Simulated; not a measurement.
BaTiO3:

```
Ba Ti O
1.0
     4.00600    0.00000    0.00000
     0.00000    4.00600    0.00000
     0.00000    0.00000    4.00600
Ba Ti O
1 1 3
Direct
  0.50000 0.50000 0.50000
  0.00000 0.00000 0.00000
  0.00000 0.00000 0.50000
  0.00000 0.50000 0.00000
  0.50000 0.00000 0.00000
```

Base run:

| Item | Value |
| --- | --- |
| Program | unnamed code |
| Functional | r2SCAN |
| Potentials or basis | all-electron LAPW, scalar-relativistic |
| Cutoff | 358 eV (chosen from the basis error) |
| Basis error allowed | 0.002 eV/atom |
| k mesh | 7 × 7 × 7 |
| Occupations | fermi-dirac, width 0.05 eV |
| Spin | no spin polarisation |

Its results: band gap on the k mesh 2.21 eV, indirect (least direct gap 2.26 eV); pressure -1.6 GPa.

Q: The run is repeated on the same cell with these changes: functional from r2SCAN to PBE. What comes out?

A: Band gap on the k mesh 1.86 eV, indirect (least direct gap 1.91 eV); pressure 1.7 GPa.

r2SCAN gives the wider gap, since meta-GGAs in the generalised Kohn-Sham scheme recover part of the derivative discontinuity.

Caveats: spin-orbit coupling is left out, which moves the levels of the heavy elements.

A k mesh can miss the band edges.

Wall time of the runs with 5 atoms in the input: PBE band structure, 20 s; r2SCAN band structure, 23 s. They ran on 4 threads of Arm Neoverse N1. The times give a sense of scale, and aren't a controlled comparison. The hosts were shared with other jobs. The program was a development build.
